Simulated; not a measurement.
The system is HgS.

```
Hg S
1.0
     0.00000    2.92585    2.92585
     2.92585    0.00000    2.92585
     2.92585    2.92585    0.00000
Hg S
1 1
Direct
  0.00000 0.00000 0.00000
  0.75000 0.75000 0.75000
```

Measurements of this composition are mostly on another form, of space group No. 152.

- Program: an electronic-structure code
- Task: relaxation of cell and atoms
- Functional: PBE
- Dispersion: D3(BJ)
- Potentials or basis: all-electron LAPW, scalar-relativistic
- Basis error allowed: 0.001 eV/atom
- k mesh: 8 × 8 × 8
- Occupations: fermi-dirac, width 0.05 eV
- Spin: no spin polarisation

At the start: volume 25.05 Å³/atom.

Task: How do energy, volume and symmetry change on relaxing?

Result: Over 3 steps the energy falls by 4.9 meV/atom and the volume is 25.87 Å³/atom (+3.3 %); space group F-43m (No. 216, to 0.05 Å).

The path:
```tsv
step	energy change (eV)	largest force (eV/Å)	volume (Å³)
1	0.0000	0.0000	50.09
2	-0.0098	0.0000	51.75
3	-0.0098	0.0000	51.75
```

Final structure:
```
Hg S
1.0
     0.00000    2.95770    2.95770
     2.95770    0.00000    2.95770
     2.95770    2.95770    0.00000
Hg S
1 1
Direct
  0.00000 0.00000 0.00000
  0.75000 0.75000 0.75000
```

Time and hardware: the PBE+D3(BJ) cell relaxation behind this (2 atoms in its input) took 56 s (wall time) on one thread of Intel Xeon at 2.5 GHz (Skylake/Cascade Lake), with a peak memory of 0.34 GiB. The host was shared with other jobs. The program was a development build.
